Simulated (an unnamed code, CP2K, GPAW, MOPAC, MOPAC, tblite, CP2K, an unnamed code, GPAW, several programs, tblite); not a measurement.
**InF3: cheap methods against density-functional theory**

InF3 is computed with 9 methods, from the cheapest up to r2SCAN.

Program: MOPAC, tblite, CP2K, the unnamed code, GPAW (versions at each run). Level of theory: no spin polarisation, static lattice; gaps from single points on the cell relaxed beforehand with r²SCAN. These are calculated values, not measurements.

**What is known from experiment.**

Q: Which phase and samples are meant?
A: The paper's samples are rhombohedral InF₃, space group R-3c: a commercial powder and a Se-doped material made by fluorinating InSe [1].

Q: Where do the indium core levels lie?
A: XPS with Al Kα radiation puts In 3d5/2 at 446 eV and In 3d3/2 at 453.5 eV in both samples, with C 1s set at 284.8 eV [1]. For 3d5/2, reference works give 446.4 ± 0.2 eV [2] and 446.2 eV, the latter from work of 1975 [3]. These three values span 0.4 eV.

Q: And fluorine?
A: The F 1s line is at 685.5 eV in both samples, on the same scale [1].

Q: How does spin–orbit coupling enter a comparison?
A: The In 3d lines are 7.5 eV apart, so a calculation without spin–orbit coupling should be set against their weighted mean, roughly 3 eV above 3d5/2.

Q: Are the Raman modes known?
A: Not securely. Fluorinated InSe shows a peak at about 250 cm⁻¹, a shoulder at 232 cm⁻¹ and a weaker mode near 495 cm⁻¹, read, together with the loss of the InSe peaks, as signs of complete fluorination; the spectrum differs from that of commercial InF₃ [1]. Elemental selenium scatters close to all three positions, so their assignment to InF₃ is doubtful.

Sources

[1] "Two-dimensional covalent crystals by chemical conversion of thin van der Waals materials" (2019, arXiv:1908.07357)
[2] a printed reference work, on XPS binding energies and chemical states of indium
[3] a printed reference work, on XPS and Auger line energies of elements

This is context; the session makes no direct comparison.

## (1) The system as given

Symmetry: R-3c, No. 167, trigonal system. Conventional cell: a = 5.297 Å, b = 5.297 Å, c = 14.601 Å, α = 90.00°, β = 90.00°, γ = 120.00°. Around In (site symmetry -3) lie 6 F at 2.08 Å. F (site symmetry 2) has 2 In at 2.08 Å as nearest neighbours.

As a file:

```
In F
1.0
     2.64852    1.52913    4.86697
    -2.64852    1.52913    4.86697
     0.00000   -3.05825    4.86697
In F
2 6
Direct
  0.00000 0.00000 0.00000
  0.50000 0.50000 0.50000
  0.88292 0.61708 0.25000
  0.25000 0.88292 0.61708
  0.61708 0.25000 0.88292
  0.11708 0.38292 0.75000
  0.75000 0.11708 0.38292
  0.38292 0.75000 0.11708
```

## (2) PM6 (semi-empirical, MOPAC 23.2.5)

The gap of PM6 and PM7 is a difference of Hartree-Fock-like orbital energies, with no screening; it often comes out too large, and it hangs on the parameters.

Input file run.mop:

```
PM6 1SCF GRADIENTS AUX(PRECISION=6) THREADS=1
crystal as a cluster of 2x2x1 conventional cells

In 0.000000 1 0.000000 1 0.000000 1
In 0.000000 1 0.000000 1 7.300456 1
F 0.704093 1 1.529126 1 8.517199 1
F 3.620740 1 9.019957 1 8.517199 1
F -4.324833 1 7.800432 1 8.517199 1
F 4.592955 1 7.645631 1 6.083713 1
F 1.676309 1 0.154800 1 6.083713 1
F 9.621882 1 1.374326 1 6.083713 1
In -2.648524 1 4.587379 1 0.000000 1
In -2.648524 1 4.587379 1 7.300456 1
F -1.944431 1 6.116505 1 8.517199 1
F 6.269264 1 4.432578 1 8.517199 1
F -1.676309 1 3.213053 1 8.517199 1
F 7.241480 1 3.058252 1 6.083713 1
F -0.972215 1 4.742179 1 6.083713 1
F 6.973358 1 5.961705 1 6.083713 1
In 5.297049 1 0.000000 1 0.000000 1
In 5.297049 1 0.000000 1 7.300456 1
F 6.001142 1 1.529126 1 8.517199 1
F -1.676309 1 9.019957 1 8.517199 1
F 0.972215 1 7.800432 1 8.517199 1
F -0.704093 1 7.645631 1 6.083713 1
F 6.973358 1 0.154800 1 6.083713 1
F 4.324833 1 1.374326 1 6.083713 1
In 2.648524 1 4.587379 1 0.000000 1
In 2.648524 1 4.587379 1 7.300456 1
F 3.352618 1 6.116505 1 8.517199 1
F 0.972215 1 4.432578 1 8.517199 1
F 3.620740 1 3.213053 1 8.517199 1
F 1.944431 1 3.058252 1 6.083713 1
F 4.324833 1 4.742179 1 6.083713 1
F 1.676309 1 5.961705 1 6.083713 1
In 2.648524 1 1.529126 1 4.866971 1
In 2.648524 1 1.529126 1 12.167427 1
F 3.352618 1 3.058252 1 13.384170 1
F 0.972215 1 1.374326 1 13.384170 1
F 3.620740 1 0.154800 1 13.384170 1
F 1.944431 1 0.000000 1 10.950684 1
F 4.324833 1 1.683927 1 10.950684 1
F 1.676309 1 2.903452 1 10.950684 1
In 0.000000 1 6.116505 1 4.866971 1
In 0.000000 1 6.116505 1 12.167427 1
F 0.704093 1 7.645631 1 13.384170 1
F -1.676309 1 5.961705 1 13.384170 1
F 0.972215 1 4.742179 1 13.384170 1
F -0.704093 1 4.587379 1 10.950684 1
F 1.676309 1 6.271305 1 10.950684 1
F -0.972215 1 7.490831 1 10.950684 1
In 0.000000 1 3.058252 1 9.733941 1
In 0.000000 1 3.058252 1 2.433485 1
F 0.704093 1 4.587379 1 3.650228 1
F -1.676309 1 2.903452 1 3.650228 1
F 0.972215 1 1.683927 1 3.650228 1
F -0.704093 1 1.529126 1 1.216743 1
F 1.676309 1 3.213053 1 1.216743 1
F -0.972215 1 4.432578 1 1.216743 1
In -2.648524 1 7.645631 1 9.733941 1
In -2.648524 1 7.645631 1 2.433485 1
F 3.352618 1 0.000000 1 3.650228 1
F -4.324833 1 7.490831 1 3.650228 1
F -1.676309 1 6.271305 1 3.650228 1
F -3.352618 1 6.116505 1 1.216743 1
F -0.972215 1 7.800432 1 1.216743 1
F -3.620740 1 9.019957 1 1.216743 1
In 7.945573 1 1.529126 1 4.866971 1
In 7.945573 1 1.529126 1 12.167427 1
F 8.649666 1 3.058252 1 13.384170 1
F 6.269264 1 1.374326 1 13.384170 1
F 8.917789 1 0.154800 1 13.384170 1
F 7.241480 1 0.000000 1 10.950684 1
F -0.972215 1 1.683927 1 10.950684 1
F 6.973358 1 2.903452 1 10.950684 1
In 5.297049 1 6.116505 1 4.866971 1
In 5.297049 1 6.116505 1 12.167427 1
F 6.001142 1 7.645631 1 13.384170 1
F 3.620740 1 5.961705 1 13.384170 1
F 6.269264 1 4.742179 1 13.384170 1
F 4.592955 1 4.587379 1 10.950684 1
F -3.620740 1 6.271305 1 10.950684 1
F 4.324833 1 7.490831 1 10.950684 1
In 5.297049 1 3.058252 1 9.733941 1
In 5.297049 1 3.058252 1 2.433485 1
F 6.001142 1 4.587379 1 3.650228 1
F 3.620740 1 2.903452 1 3.650228 1
F 6.269264 1 1.683927 1 3.650228 1
F 4.592955 1 1.529126 1 1.216743 1
F 6.973358 1 3.213053 1 1.216743 1
F 4.324833 1 4.432578 1 1.216743 1
In 2.648524 1 7.645631 1 9.733941 1
In 2.648524 1 7.645631 1 2.433485 1
F 8.649666 1 0.000000 1 3.650228 1
F 0.972215 1 7.490831 1 3.650228 1
F 3.620740 1 6.271305 1 3.650228 1
F 1.944431 1 6.116505 1 1.216743 1
F 4.324833 1 7.800432 1 1.216743 1
F 1.676309 1 9.019957 1 1.216743 1
Tv 10.594097 1 0.000000 1 0.000000 1
Tv -5.297049 1 9.174757 1 0.000000 1
Tv 0.000000 1 0.000000 1 14.600912 1
```

On the command line:

```sh
mopac run.mop
```

The program printed, shortened:

```text
[...]
           Empirical Formula: In24 F72  =    96 atoms
[...]
     SCF FIELD WAS ACHIEVED
[...]
                                                       MOPAC v23.2.5 Linux
          FINAL HEAT OF FORMATION =      -5354.76482 KCAL/MOL =  -22404.33602 KJ/MOL
          H.o.F. per unit cell    =       -223.11520 KCAL, for 24 unit cells, unit cell = In1 F3
          GRADIENT NORM           =        114.00970          =       11.63607 PER ATOM
          IONIZATION POTENTIAL    =         11.812279 EV
          HOMO LUMO ENERGIES (EV) =        -11.812 -2.476
          NO. OF FILLED LEVELS    =        288
          MOLECULAR WEIGHT        =       4123.5648         POINT GROUP:  C1
          VOLUME OF UNIT CELL     =       1419.183 CUBIC ANGSTROMS
          DENSITY                 =          4.825 GRAMS/CC
                              A   =         10.594 ANGSTROMS
                              B   =         10.594 ANGSTROMS
                              C   =         14.601 ANGSTROMS
[...]
                             CARTESIAN COORDINATES
   1   In        0.000000000     0.000000000     0.000000000
   2   In        0.000000000     0.000000000     7.300456000
   3    F        0.704093000     1.529126000     8.517199000
   4    F        3.620740000     9.019957000     8.517199000
   5    F       -4.324833000     7.800432000     8.517199000
   6    F        4.592955000     7.645631000     6.083713000
   7    F        1.676309000     0.154800000     6.083713000
   8    F        9.621882000     1.374326000     6.083713000
   9   In       -2.648524000     4.587379000     0.000000000
  10   In       -2.648524000     4.587379000     7.300456000
  11    F       -1.944431000     6.116505000     8.517199000
  12    F        6.269264000     4.432578000     8.517199000
  13    F       -1.676309000     3.213053000     8.517199000
[...]
              NET ATOMIC CHARGES AND DIPOLE CONTRIBUTIONS
  ATOM NO.   TYPE          CHARGE      No. of ELECS.   s-Pop       p-Pop
    1         In           1.372606        1.6274     0.61688     1.01051
    2         In           1.372609        1.6274     0.61688     1.01051
    3          F          -0.457546        7.4575     1.96111     5.49644
    4          F          -0.457529        7.4575     1.96111     5.49642
    5          F          -0.457547        7.4575     1.96111     5.49644
    6          F          -0.457512        7.4575     1.96111     5.49640
    7          F          -0.457544        7.4575     1.96111     5.49644
    8          F          -0.457535        7.4575     1.96111     5.49643
    9         In           1.372644        1.6274     0.61685     1.01050
   10         In           1.372642        1.6274     0.61685     1.01050
   11          F          -0.457543        7.4575     1.96111     5.49644
   12          F          -0.457557        7.4576     1.96111     5.49645
[...]
 * JOB ENDED NORMALLY *
[...]
```

It took 6 s on 1 thread of Arm Neoverse N1, shared host; peak memory 0.036 GiB.

Gap 9.34 eV. The 96 atoms of the cluster fold only a few k-points onto the zone centre, so gap and energy may not be converged in the cluster's size.

## (3) PM7 (semi-empirical, MOPAC 23.2.5)

Input file run.mop:

```
PM7 1SCF GRADIENTS AUX(PRECISION=6) THREADS=1
crystal as a cluster of 2x2x1 conventional cells

In 0.000000 1 0.000000 1 0.000000 1
In 0.000000 1 0.000000 1 7.300456 1
F 0.704093 1 1.529126 1 8.517199 1
F 3.620740 1 9.019957 1 8.517199 1
F -4.324833 1 7.800432 1 8.517199 1
F 4.592955 1 7.645631 1 6.083713 1
F 1.676309 1 0.154800 1 6.083713 1
F 9.621882 1 1.374326 1 6.083713 1
In -2.648524 1 4.587379 1 0.000000 1
In -2.648524 1 4.587379 1 7.300456 1
F -1.944431 1 6.116505 1 8.517199 1
F 6.269264 1 4.432578 1 8.517199 1
F -1.676309 1 3.213053 1 8.517199 1
F 7.241480 1 3.058252 1 6.083713 1
F -0.972215 1 4.742179 1 6.083713 1
F 6.973358 1 5.961705 1 6.083713 1
In 5.297049 1 0.000000 1 0.000000 1
In 5.297049 1 0.000000 1 7.300456 1
F 6.001142 1 1.529126 1 8.517199 1
F -1.676309 1 9.019957 1 8.517199 1
F 0.972215 1 7.800432 1 8.517199 1
F -0.704093 1 7.645631 1 6.083713 1
F 6.973358 1 0.154800 1 6.083713 1
F 4.324833 1 1.374326 1 6.083713 1
In 2.648524 1 4.587379 1 0.000000 1
In 2.648524 1 4.587379 1 7.300456 1
F 3.352618 1 6.116505 1 8.517199 1
F 0.972215 1 4.432578 1 8.517199 1
F 3.620740 1 3.213053 1 8.517199 1
F 1.944431 1 3.058252 1 6.083713 1
F 4.324833 1 4.742179 1 6.083713 1
F 1.676309 1 5.961705 1 6.083713 1
In 2.648524 1 1.529126 1 4.866971 1
In 2.648524 1 1.529126 1 12.167427 1
F 3.352618 1 3.058252 1 13.384170 1
F 0.972215 1 1.374326 1 13.384170 1
F 3.620740 1 0.154800 1 13.384170 1
F 1.944431 1 0.000000 1 10.950684 1
F 4.324833 1 1.683927 1 10.950684 1
F 1.676309 1 2.903452 1 10.950684 1
In 0.000000 1 6.116505 1 4.866971 1
In 0.000000 1 6.116505 1 12.167427 1
F 0.704093 1 7.645631 1 13.384170 1
F -1.676309 1 5.961705 1 13.384170 1
F 0.972215 1 4.742179 1 13.384170 1
F -0.704093 1 4.587379 1 10.950684 1
F 1.676309 1 6.271305 1 10.950684 1
F -0.972215 1 7.490831 1 10.950684 1
In 0.000000 1 3.058252 1 9.733941 1
In 0.000000 1 3.058252 1 2.433485 1
F 0.704093 1 4.587379 1 3.650228 1
F -1.676309 1 2.903452 1 3.650228 1
F 0.972215 1 1.683927 1 3.650228 1
F -0.704093 1 1.529126 1 1.216743 1
F 1.676309 1 3.213053 1 1.216743 1
F -0.972215 1 4.432578 1 1.216743 1
In -2.648524 1 7.645631 1 9.733941 1
In -2.648524 1 7.645631 1 2.433485 1
F 3.352618 1 0.000000 1 3.650228 1
F -4.324833 1 7.490831 1 3.650228 1
F -1.676309 1 6.271305 1 3.650228 1
F -3.352618 1 6.116505 1 1.216743 1
F -0.972215 1 7.800432 1 1.216743 1
F -3.620740 1 9.019957 1 1.216743 1
In 7.945573 1 1.529126 1 4.866971 1
In 7.945573 1 1.529126 1 12.167427 1
F 8.649666 1 3.058252 1 13.384170 1
F 6.269264 1 1.374326 1 13.384170 1
F 8.917789 1 0.154800 1 13.384170 1
F 7.241480 1 0.000000 1 10.950684 1
F -0.972215 1 1.683927 1 10.950684 1
F 6.973358 1 2.903452 1 10.950684 1
In 5.297049 1 6.116505 1 4.866971 1
In 5.297049 1 6.116505 1 12.167427 1
F 6.001142 1 7.645631 1 13.384170 1
F 3.620740 1 5.961705 1 13.384170 1
F 6.269264 1 4.742179 1 13.384170 1
F 4.592955 1 4.587379 1 10.950684 1
F -3.620740 1 6.271305 1 10.950684 1
F 4.324833 1 7.490831 1 10.950684 1
In 5.297049 1 3.058252 1 9.733941 1
In 5.297049 1 3.058252 1 2.433485 1
F 6.001142 1 4.587379 1 3.650228 1
F 3.620740 1 2.903452 1 3.650228 1
F 6.269264 1 1.683927 1 3.650228 1
F 4.592955 1 1.529126 1 1.216743 1
F 6.973358 1 3.213053 1 1.216743 1
F 4.324833 1 4.432578 1 1.216743 1
In 2.648524 1 7.645631 1 9.733941 1
In 2.648524 1 7.645631 1 2.433485 1
F 8.649666 1 0.000000 1 3.650228 1
F 0.972215 1 7.490831 1 3.650228 1
F 3.620740 1 6.271305 1 3.650228 1
F 1.944431 1 6.116505 1 1.216743 1
F 4.324833 1 7.800432 1 1.216743 1
F 1.676309 1 9.019957 1 1.216743 1
Tv 10.594097 1 0.000000 1 0.000000 1
Tv -5.297049 1 9.174757 1 0.000000 1
Tv 0.000000 1 0.000000 1 14.600912 1
```

On the command line:

```sh
mopac run.mop
```

The program printed, shortened:

```text
[...]
           Empirical Formula: In24 F72  =    96 atoms
[...]
     SCF FIELD WAS ACHIEVED
[...]
                                                       MOPAC v23.2.5 Linux
          FINAL HEAT OF FORMATION =      -5739.89563 KCAL/MOL =  -24015.72333 KJ/MOL
          H.o.F. per unit cell    =       -239.16232 KCAL, for 24 unit cells, unit cell = In1 F3
          GRADIENT NORM           =        417.05493          =       42.56549 PER ATOM
          IONIZATION POTENTIAL    =         10.229587 EV
          HOMO LUMO ENERGIES (EV) =        -10.230 -0.272
          NO. OF FILLED LEVELS    =        288
          MOLECULAR WEIGHT        =       4123.5648         POINT GROUP:  C1
          VOLUME OF UNIT CELL     =       1419.183 CUBIC ANGSTROMS
          DENSITY                 =          4.825 GRAMS/CC
                              A   =         10.594 ANGSTROMS
                              B   =         10.594 ANGSTROMS
                              C   =         14.601 ANGSTROMS
[...]
              NET ATOMIC CHARGES AND DIPOLE CONTRIBUTIONS
  ATOM NO.   TYPE          CHARGE      No. of ELECS.   s-Pop       p-Pop
    1         In           1.273965        1.7260     0.38382     1.34222
    2         In           1.273965        1.7260     0.38382     1.34222
    3          F          -0.424656        7.4247     1.94547     5.47919
    4          F          -0.424655        7.4247     1.94547     5.47918
    5          F          -0.424656        7.4247     1.94547     5.47919
    6          F          -0.424653        7.4247     1.94547     5.47918
    7          F          -0.424655        7.4247     1.94547     5.47918
    8          F          -0.424655        7.4247     1.94547     5.47918
    9         In           1.273968        1.7260     0.38381     1.34222
   10         In           1.273968        1.7260     0.38381     1.34222
   11          F          -0.424656        7.4247     1.94547     5.47919
   12          F          -0.424657        7.4247     1.94547     5.47919
[...]
 * JOB ENDED NORMALLY *
[...]
```

Wall time 6.1 s (1 thread of Arm Neoverse N1, shared host); peak memory 0.036 GiB.

Gap 9.96 eV. The 96 atoms of the cluster fold only a few k-points onto the zone centre, so gap and energy may not be converged in the cluster's size.

Further single points at scaled volumes (the reference cell, shape and fractional coordinates held; logs not shown):

| volume (Å³/atom) | energy (meV/atom, from the lowest) |
| --- | --- |
| 13.01 | 0.0 |
| 13.90 | 28.2 |
| 14.78 | 89.5 |
| 15.67 | 176.9 |
| 16.56 | 283.5 |

The lowest point lies at the end of the range, so no fit is made.

## (4) GFN2-xTB (tight binding, tblite 0.8.0)

Input file run.py:

```python
import json
from ase import Atoms
from ase.build import make_supercell
from ase.units import Bohr, GPa, Hartree
from tblite.interface import Calculator

atoms = Atoms(['In', 'In', 'F', 'F', 'F', 'F', 'F', 'F'],
              cell=[[2.64852434, 1.52912624, 4.86697074], [-2.64852434, 1.52912624, 4.86697074], [0.0, -3.05825248, 4.86697074]],
              scaled_positions=[[0.0, 0.0, 0.0], [0.5, 0.5, 0.5], [0.882921822, 0.617078178, 0.25], [0.25, 0.882921822, 0.617078178], [0.617078178, 0.25, 0.882921822], [0.117078178, 0.382921822, 0.75], [0.75, 0.117078178, 0.382921822], [0.382921822, 0.75, 0.117078178]],
              pbc=True)
cluster = make_supercell(atoms, [[2, -2, 0], [0, 2, -2], [1, 1, 1]])
calc = Calculator('GFN2-xTB', cluster.numbers, cluster.positions / Bohr, lattice=cluster.cell[:] / Bohr, periodic=cluster.pbc)
calc.set('temperature', 0.02 / Hartree)
calc.set('max-iter', 150)
res = calc.singlepoint()
levels = res.get('orbital-energies') * Hartree
nv = round(res.get('orbital-occupations').sum() / 2)
cells = len(cluster) // len(atoms)
out = {'energy_per_cell': res.get('energy') * Hartree / cells, 'homo': levels[nv - 1], 'lumo': levels[nv],
       'stress': (-res.get('virial') * Hartree / cluster.get_volume() / GPa).tolist(), 'charges': res.get('charges')[:len(atoms)].tolist(), 'electrons': 2 * nv / cells}
json.dump(out, open('results.json', 'w'))
for key, value in out.items():
    print(key, value)
```

On the command line:

```sh
python run.py
```

The program printed:

```text
------------------------------------------------------------
  cycle        total energy    energy error   density error
------------------------------------------------------------
      1     -363.0271209398  -3.6316804E+02   3.4468470E-01
      2     -373.3701419633  -1.0343021E+01   1.1671114E-01
      3     -374.1975952963  -8.2745333E-01   7.6639724E-02
      4     -374.3593289150  -1.6173362E-01   2.5769140E-02
      5     -374.3428207313   1.6508184E-02   2.2079636E-02
      6     -374.4028552101  -6.0034479E-02   4.3257627E-03
      7     -374.4003349250   2.5202851E-03   5.6599445E-03
      8     -374.4041603808  -3.8254558E-03   1.3764156E-04
      9     -374.4041607571  -3.7627979E-07   1.0679554E-04
     10     -374.4041613807  -6.2368468E-07   5.5326311E-05
     11     -374.4041615396  -1.5881534E-07   3.7719719E-06
------------------------------------------------------------

energy_per_cell -849.004680731886
homo -15.208643348185822
lumo -11.062580489331582
stress [[-0.25415948649743064, -0.00012064566874096204, 2.097986785237467e-06], [-0.00012064566874093938, -0.2542987814259902, 2.420131344986711e-07], [2.0979867851761823e-06, 2.4201313453339424e-07, -1.0011974216331336]]
charges [0.33745065774503835, 0.3374427574927976, -0.11247791874798563, -0.11247795623057955, -0.11247847824306478, -0.11247769255785633, -0.11247670791693665, -0.11247860010935873]
electrons 48.0
```

Hardware: 1 thread of Arm Neoverse N1, shared host.

Gap 4.15 eV; pressure -0.5 GPa. The 96 atoms of the cluster fold only a few k-points onto the zone centre, so gap and energy may not be converged in the cluster's size.

Further single points at scaled volumes (the reference cell, shape and fractional coordinates held; logs not shown):

| volume (Å³/atom) | energy (meV/atom, from the lowest) |
| --- | --- |
| 13.01 | 29.2 |
| 13.90 | 5.0 |
| 14.78 | 0.0 |
| 15.67 | 9.0 |
| 16.56 | 28.3 |

A third-order Birch-Murnaghan fit gives V₀ = 14.61 Å³ an atom and B₀ = 44 GPa, with shape and fractional coordinates held.

(Part 1 of 2 ends here.)
